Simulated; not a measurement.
**What strain does to WTe₂ (P6_3/mmc)**

A 6-atom cell of WTe₂ (P6_3/mmc) from a materials database, relaxed with r2SCAN+rVV10 in a PAW code. The symmetry is P6_3/mmc (No. 194, hexagonal); a = 3.539 Å, c = 14.205 Å in the conventional setting, 25.68 Å³ an atom. Te is surrounded by 3 W at 2.72 Å; W is surrounded by 6 Te at 2.72 Å.

The axes x, y and z are those of this cell:
```
CELL_PARAMETERS angstrom
3.53901 0.00000 0.00000
-1.76951 3.06488 0.00000
0.00000 0.00000 14.20540
ATOMIC_POSITIONS crystal
Te 0.33333 0.66667 0.37671
Te 0.66667 0.33333 0.62329
Te 0.66667 0.33333 0.87663
Te 0.33333 0.66667 0.12337
W 0.33333 0.66667 0.74996
W 0.66667 0.33333 0.25004
```

Unstrained: PBE gives an indirect gap of 0.870 eV, from K to Γ–K (0.58 of the way from Γ); the least direct gap is 0.976 eV at K. The r2SCAN gap is indirect, 0.979 eV (K to Γ–K (0.58 of the way from Γ)), below the direct gap of 1.075 eV at K. HSE06 gives an indirect gap of 1.245 eV, from K to Γ–K (0.58 of the way from Γ); the least direct gap is 1.371 eV at K. Meshes: PBE 12×12×2, r2SCAN 12×12×2, HSE06 6×6×2. Strains are changes of length per length. After each strain the atoms were relaxed again with r2SCAN+rVV10 within the symmetry that the strain leaves, so tilts or polar shifts that break it weren't tested; points keep the names that they have in the unstrained zone. No spin polarisation and no zero-point or thermal motion.

Changes of the least gap in eV (an overlap counts as a negative gap):
```json
{"strain": "uniaxial +1.92 % along z", "volume change (%)": "+1.9", "space group": "P6_3/mmc", "PBE": "+0.035", "r2SCAN": "+0.034", "HSE06": "+0.041"}
{"strain": "isotropic +4.57 % on every length", "volume change (%)": "+14.3", "space group": "P6_3/mmc", "PBE": "-0.425", "r2SCAN": "-0.449", "HSE06": "-0.440"}
{"strain": "epitaxial -2.05 % in the xy plane, free normal strain +1.02 %", "volume change (%)": "-3.1", "space group": "P6_3/mmc", "PBE": "-0.104", "r2SCAN": "-0.097", "HSE06": "-0.102"}
```

Uniaxial +1.92 % along z, other directions held. HSE06: the gap goes from 1.245 to 1.286 eV (+0.041 eV). Stress change with PBE, compression positive: xx -0.20, yy -0.20, zz -0.66 GPa.

Isotropic +4.57 % on every length. HSE06: the gap goes from 1.245 to 0.805 eV (-0.440 eV); the edges go from K → Γ–K (0.58) to Γ → K. Stress change with PBE, compression positive: xx -6.26, yy -6.26, zz -1.97 GPa.

Epitaxial -2.05 % in the xy plane, free normal strain +1.02 %. HSE06: the gap goes from 1.245 to 1.143 eV (-0.102 eV). Stress change with PBE, compression positive: xx +3.45, yy +3.45, zz +0.29 GPa.

No spin-orbit coupling is included; it can move band edges with weight on the heavy atoms by tenths of an eV.

Where an edge lies off the special points, it is a point of the mesh or the k point where a search put PBE's edge or least direct gap, reused for the other functionals, whose own edges may lie a little apart.

The meshes of the hybrids are coarse, so their gaps aren't converged to the digits shown.

Wall-clock times with 6 atoms in the input: PBE single point (4 runs), 5.5 to 7.5 s each; r2SCAN single point (4 runs), 10 to 16 s each; HSE06 single point (4 runs), 2.7 to 4 min each. They ran on 4 threads of Intel Xeon Platinum 8259CL (Skylake/Cascade Lake). Launch command: `dft run input.yaml --threads 4 --pin off --max-ram 4608MiB --backend cpu --events-out ev --progress --plain --runs-dir out`. This isn't a like-for-like benchmark. The hosts were shared, so the times are rough. The program was a development build.
